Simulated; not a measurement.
**NiPbF$_{6}$ in the program, settings compared**

Run with:

```bash
dft run input.yaml --threads 1 --pin off --max-ram 2560MiB --backend cpu --events-out ev --progress --plain --runs-dir out
```

Input:

```yaml
crystal:
  lattice:
    - [2.61062954, 1.50725022, 4.67675491]
    - [-2.61062954, 1.50725022, 4.67675491]
    - [0.0, -3.01449042, 4.67675491]
  atoms:
    - { symbol: Pb, position: [0.5, 0.5, 0.5] }
    - { symbol: Ni, position: [0.0, 0.0, 0.0], spin: 1.7 }
    - { symbol: F, position: [0.239, 0.619, 0.902] }
    - { symbol: F, position: [0.902, 0.239, 0.619] }
    - { symbol: F, position: [0.619, 0.902, 0.239] }
    - { symbol: F, position: [0.761, 0.381, 0.098] }
    - { symbol: F, position: [0.098, 0.761, 0.381] }
    - { symbol: F, position: [0.381, 0.098, 0.761] }
kpoints:
  mp_grid: { grid: [4, 4, 4], shift: [0, 0, 0] }
magnetization:
  spin_polarized: true
scf:
  occupations: { method: cold, width: 0.0778 }
hamiltonian:
  pseudopotentials: { kind: paw }
  xc: r2scan
  hubbard:
    projectors: all-electron-ortho-atomic
    sites: [{ species: Ni, l: d, u_eff: 2.39 }]
basis:
  ecutwfc: 500
output:
  forces: true
  stress: true
  eigenvalues: true
  write_density: true
  write_potential: true
  elf: true
  volumetric_format: npy
```

Origin of the cell: a database entry, scaled a little.

Output of this run (shortened):

```
SCF iter   1: F=—  HF=-22644.898481 eV  Δρ=2.45e-1  dr2=1.12e2  dr2_τ=9.60e-2  dr2_m=5.67e0  M=0.154 μB ∫|m|=0.165 μB  defer=19
SCF iter   2: F=—  HF=-22623.414100 eV  Δρ=5.72e-2  dr2=1.24e1  dr2_τ=1.39e-1  dr2_m=4.89e-1  M=2.000 μB ∫|m|=2.004 μB  defer=93  κ⁻¹=1.0e0(r=1)
SCF iter   3: F=—  HF=-22621.829723 eV  Δρ=4.50e-2  dr2=2.01e0  dr2_τ=2.39e-2  dr2_m=6.93e-1  M=2.000 μB ∫|m|=2.081 μB  defer=97  κ⁻¹=1.2e-2(r=2)
SCF iter   4: F=—  HF=-22622.379233 eV  Δρ=1.25e-2  dr2=2.38e-1  dr2_τ=6.19e-3  dr2_m=5.61e-2  M=2.000 μB ∫|m|=2.080 μB  defer=101  κ⁻¹=1.8e-3(r=3)
SCF iter   5: F=—  HF=-22623.233059 eV  Δρ=1.16e-2  dr2=1.61e-1  dr2_τ=1.38e-3  dr2_m=1.86e-2  M=2.000 μB ∫|m|=2.073 μB  defer=101
[… 11 lines left out …]
SCF iter  17: F=—  HF=-22624.204337 eV  S|Δr|=    0.00e0  Δρ=5.24e-5  dr2=1.84e-6  dr2_τ=2.27e-8  dr2_m=6.66e-8  M=2.000 μB ∫|m|=2.052 μB  defer=83  κ⁻¹=1.0e0(r=1)
SCF iter  18: F=—  HF=-22624.204361 eV  S|Δr|=    0.00e0  Δρ=3.43e-5  dr2=7.40e-7  dr2_τ=9.50e-9  dr2_m=4.13e-8  M=2.000 μB ∫|m|=2.052 μB  defer=83  κ⁻¹=6.5e-3(r=2)
SCF iter  19: F=—  HF=-22624.204363 eV  S|Δr|=    0.00e0  Δρ=3.23e-5  dr2=6.54e-7  dr2_τ=7.15e-9  dr2_m=2.99e-8  M=2.000 μB ∫|m|=2.052 μB  defer=83  κ⁻¹=3.0e-3(r=3)
SCF iter  20: F=—  HF=-22624.204379 eV  S|Δr|=    0.00e0  Δρ=1.57e-5  dr2=1.36e-7  dr2_τ=2.98e-9  dr2_m=1.88e-8  M=2.000 μB ∫|m|=2.052 μB  defer=83  κ⁻¹=1.4e-3(r=4)
SCF iter  21: F=-22624.204383 eV  HF=-22624.204383 eV  S|Δr|=    0.00e0  Δρ=5.46e-6  dr2=7.74e-8  dr2_τ=8.16e-10  dr2_m=2.45e-10  M=2.000 μB ∫|m|=2.052 μB
SCF 1 converged in 21 iterations: F = -22624.204383 eV  dr2 = 7.74e-8
this state was not tested for a lower state beside it, because cold or Methfessel-Paxton smearing, or corrected tetrahedra, fill the levels in a way that the test cannot read (fill_not_monotonic; see scf.lower_state_search)
SCF converged after 21 iterations
Magnetization: 2.0000 μB (38.0000 up, 36.0000 down)
Absolute magnetization: 2.0477 μB (∫|ρ↑−ρ↓|, with the PAW one-centre terms)
Spin contamination: 0.0053 ħ² per cell (⟨S²⟩ above its minimum at these occupations)
Per-site moments (μB) at R_I (Å): [(0.008453, 0.874632), (1.733058, 0.813189), (0.028586, 0.813189), (0.028586, 0.813189), (0.028586, 0.813189), (0.028586, 0.813189), (0.028586, 0.813189), (0.028586, 0.813189)]
Free energy (F): -22624.204383 eV
Harris-Foulkes:  -22624.204383 eV  (|F-HF|=1.24e-7)
Internal energy: -22624.204383 eV  (E = F + TS)
E sigma→0 (E₀):  -22624.204383 eV
Fermi energy:    3.678941 eV
--- Per-component energies (eV) ---
  E_band       = -934.683494
  E_kinetic    = 1804.625668
  E_local      = -10190.191687  (includes V_loc(G=0)·N_el)
  E_nonlocal   = 1444.012258
  E_hartree    = 4117.055513
  E_xc         = -748.976049
  E_vxc        = -939.278435  (∫ρ·V_xc dr)
  E_hubbard    = 0.283267  (on-site DFT+U / exact-exchange correction)
  E_vhub       = -9.175004  (the Hubbard potential's part of the band-sum identity)
  E_paw        = -13314.946071  (= ΣΔE_a)
  E_vpaw       = -1347.216449  (= ΣTr[D̂ρ^β])
  E_aug_tail   = 0.007024  (compensation charges beyond the density's cutoff)
  E_vtau       = 68.422495  (kinetic-family band-sum trace: ∫τ·v_τ [+ j·A + Jᵃ·Aᵃ] dr)
[… 10 lines left out …]
  atom   5  F      0.092579    -0.491794    -0.415464
  atom   6  F     -0.379616    -0.326072     0.415465
  atom   7  F      0.472195    -0.165721     0.415465
  atom   8  F     -0.092579     0.491794     0.415464
  max |Σ_I F_I| component: 1.67e-16 eV/Å
--- Stress (GPa, compression-positive) ---
       -2.449339      -0.000425       0.000000
        0.000425      -2.449339       0.000000
       -0.000000       0.000000      -1.743301
  P = ⅓ Tr σ = -2.2140 GPa (-22.140 kbar)
Occupation matrices written to <dir>
```

The same input was run again with these changes:

1. `kpoints.mp_grid.shift` [0, 0, 0] → [0.5, 0.5, 0.5]
2. `basis.xc_grid` default → 3
3. `kpoints.mp_grid.grid` [4, 4, 4] → [2, 2, 2]
4. `basis.xc_grid` default → 1; `kpoints.mp_grid.grid` [4, 4, 4] → [3, 3, 3]; `scf.lower_state_search` default → light

| run | end | SCF iterations | P (GPa) | max force component (eV/Å) | moment (μB) | ΔE(σ→0) (meV/atom) |
| --- | --- | --- | --- | --- | --- | --- |
| base | converged | 21 | -2.21 | 0.492 | 2.00 | 0 |
| 1 | converged | 21 | -2.21 | 0.491 | 2.00 | 0.01 |
| 2 | converged | 21 | -2.21 | 0.492 | 2.00 | 0.00 |
| 3 | converged | 21 | -2.19 | 0.525 | 2.00 | 3.11 |
| 4 | converged | 21 | -2.20 | 0.499 | 2.00 | -0.48 |

Energies are compared only where functional, datasets, charge and starting cell are the same.

Not properties of the system: run 3 (too coarse or loose: `kpoints.mp_grid.grid` = [2, 2, 2]).

Caveats of the base run: no spin-orbit coupling, though heavy elements are present; one start, so the magnetic state may not be the lowest.

The base run took 48 s on 1 thread of Arm Neoverse V2, with other jobs on the host, peak memory 0.96 GiB, from the program's own first density.
